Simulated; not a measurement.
SnSb, space group R-3m, an SCF with some post-processing

Computed with an electronic-structure code, Python API.

Run as a notebook:

```python
import warnings

import dft as az
from ase.data import atomic_numbers
import matplotlib.pyplot as plt
import numpy as np
from pymatgen.core import Lattice, Structure
from pymatgen.io.ase import AseAtomsAdaptor
import spglib
```

```python
warnings.simplefilter('ignore', az.DeckWarning)
```

```python
pmg_structure = Structure(
    Lattice([[2.153415, 1.243275, 3.573747], [-2.153415, 1.243275, 3.573747], [0.0, -2.486549, 3.573747]]),
    ['Sn', 'Sb'],
    [
        [0.0, 0.0, 0.0],
        [0.5, 0.5, 0.5],
    ],
)
structure = az.Crystal.from_ase(AseAtomsAdaptor.get_atoms(pmg_structure))
```

```python
[site.symbol for site in structure.resolved().sites]
```

    ['Sn', 'Sb']

```python
setup = (
    structure.calculation()
    .functional('PBEsol', dispersion='D4')
    .basis(530, xc_grid=3)
    .scf(tolerance=1e-05, extra_bands=8)
    .occupations('Fermi-Dirac')
    .kpoints(length=27)
    .compute(density_of_states={'energy_step': 0.1, 'method': 'smearing', 'broadening_width': 0.2, 'projected': True}, band_table=True)
)
history = []
outcome = setup.session().plan().execute(on_event=lambda event: history.append(event['data']['dr2_ev']) if event['event'] == 'scf_iter' else None)
report = outcome.report
```

```python
outcome.unlabelled_reasons
```

    ['no_forces']

```python
sorted(key for key in report if key.endswith('_ev'))
```

    ['eigenvalues_ev', 'energy_sigma0_ev', 'entropy_ts_ev', 'fermi_energy_ev', 'free_energy_ev',
     'gap_by_band_count_ev', 'harris_foulkes_ev', 'internal_energy_ev', 'lagrangian_above_aufbau_ev',
     'lagrangian_ev', 'lagrangian_sigma0_ev', 'loop_eigenvalues_ev', 'loop_fermi_energy_ev',
     'occupations_fermi_energy_ev', 'residual_norms_ev']

```python
print('density residual by iteration (eV):', ' '.join(f'{value:.1e}' for value in history[:40]))

for key in ('converged', 'n_iterations', 'n_electrons', 'n_kpoints', 'n_pw', 'n_symmetry_ops', 'free_energy_ev', 'fermi_energy_ev'):
    print(f'{key:18s} {report[key]}')
```

    density residual by iteration (eV): 4.3e-03 2.0e-03 1.4e-04 4.3e-05 8.6e-06 3.4e-07
    converged          True
    n_iterations       6
    n_electrons        29.0
    n_kpoints          65
    n_pw               1579
    n_symmetry_ops     12
    free_energy_ev     -12358.452379774879
    fermi_energy_ev    9.9055957678755

```python
spg_cell = (outcome.lattice.cell_ang, [s.position_frac for s in outcome.lattice.sites], [atomic_numbers[s.symbol] for s in outcome.lattice.sites])
# the group found depends on the tolerance
for tolerance in (1e-5, 1e-3, 1e-1):
    print(f'symprec {tolerance:g} A: {spglib.get_spacegroup(spg_cell, symprec=tolerance)}')
print('operations used by the run:', report['n_symmetry_ops'])
```

    symprec 1e-05 A: R-3m (166)
    symprec 0.001 A: R-3m (166)
    symprec 0.1 A: Fm-3m (225)
    operations used by the run: 12

```python
print(setup.to_python())
```

    (
        az.Lattice.of(((2.153415, 1.243275, 3.573747), (-2.153415, 1.243275, 3.573747), (0.0, -2.486549, 3.573747)))
        .atom("Sn", (0.0, 0.0, 0.0))
        .atom("Sb", (0.49999999999999994, 0.49999999999999994, 0.49999999999999994))
        .calculation()
        .basis(cutoff=530.0, xc_grid=3)
        .kpoints(8, 8, 8)
        .functional("pbesol", dispersion="d4")
        .scf(extra_bands=8, tolerance=1e-05)
        .occupations(method="fermi_dirac")
        .density_of_states(energy_step=0.1, method="smearing", broadening_width=0.2, projected=True)
        .band_table(publish=True)
    )

```python
dos = outcome.density_of_states()
energy = np.asarray(dos.energies_ev) - dos.fermi_ev
projected = outcome.projected_density_of_states()
fig, ax = plt.subplots(figsize=(5, 3.4))
for name in sorted({site.species for site in projected.sites}):
    curve = sum(np.sum(part.g_bin_mean_per_ev, axis=0) for site in projected.sites if site.species == name for shell in site.shells for part in shell.curves)
    ax.plot(energy, curve, label=name)
    window = (energy > -4) & (energy <= 0)
    print(f'{name}: {curve[window].sum() * (energy[1] - energy[0]):.3f} projected states in the 4 eV under E_F')
ax.set(xlim=(-8, 6), xlabel='E - E_F (eV)', ylabel='states/eV')
ax.legend()
fig.savefig('pdos.png', dpi=100)
```

    Sb: 2.595 projected states in the 4 eV under E_F
    Sn: 1.959 projected states in the 4 eV under E_F

```python
table = np.array(report['eigenvalues_ev']) - report['fermi_energy_ev']
filling = np.array(report['occupations'])
weights = np.tile(report['kweights'], len(table) // len(report['kweights']))
print('band   lowest  highest (eV from E_F)  electrons')
for band in range(table.shape[1]):
    if table[:, band].max() > -10:
        print(f'{band + 1:4d} {table[:, band].min():8.3f} {table[:, band].max():8.3f} {weights @ filling[:, band]:18.4f}')
print('electrons counted from the table:', round(float(weights @ filling.sum(axis=1)), 5))
```

    band   lowest  highest (eV from E_F)  electrons
      11  -11.705   -8.765             2.0000
      12   -8.077   -2.367             2.0000
      13   -5.112   -0.046             1.9959
      14   -4.220    0.183             1.9118
      15   -2.777    1.394             1.0924
      16    0.982    4.606             0.0000
      17    1.253    6.863             0.0000
      18    1.611    7.155             0.0000
      19    4.554    9.384             0.0000
      20    5.551   10.714             0.0000
      21    5.551   12.241             0.0000
      22    7.035   12.433             0.0000
      23    8.071   13.972             0.0000
    electrons counted from the table: 29.0

The settings weren't tested for convergence. Dispersion corrections can be off by several per cent in the lattices of metals, and by several GPa in the pressure at a fixed cell. The mesh is modest for a metal, so energies can be off by several to tens of meV an atom and pressures by half a GPa or more; differences at equal mesh fare better. An absolute Fermi energy rests on an arbitrary zero of the periodic potential and has no direct meaning. Projections exist only for the shells that the potentials hold, some of them semicore, and samples at single energies can miss narrow peaks. A gap by band count of zero or less means overlapping bands, a metal, and at an odd count of electrons it is no gap at all. The structure is a deposited one; some such entries were measured under pressure or heat, so a shift against it needn't be the functional's error alone. Levels are Kohn-Sham eigenvalues on this mesh, without spin-orbit coupling. The computed bands are complete only to about 8.1 eV above the Fermi level; beyond that the density of states is undercounted. Finished in 9.6 s on 1 thread of Arm Neoverse V1, with other jobs on the host, peak memory 0.58 GiB.
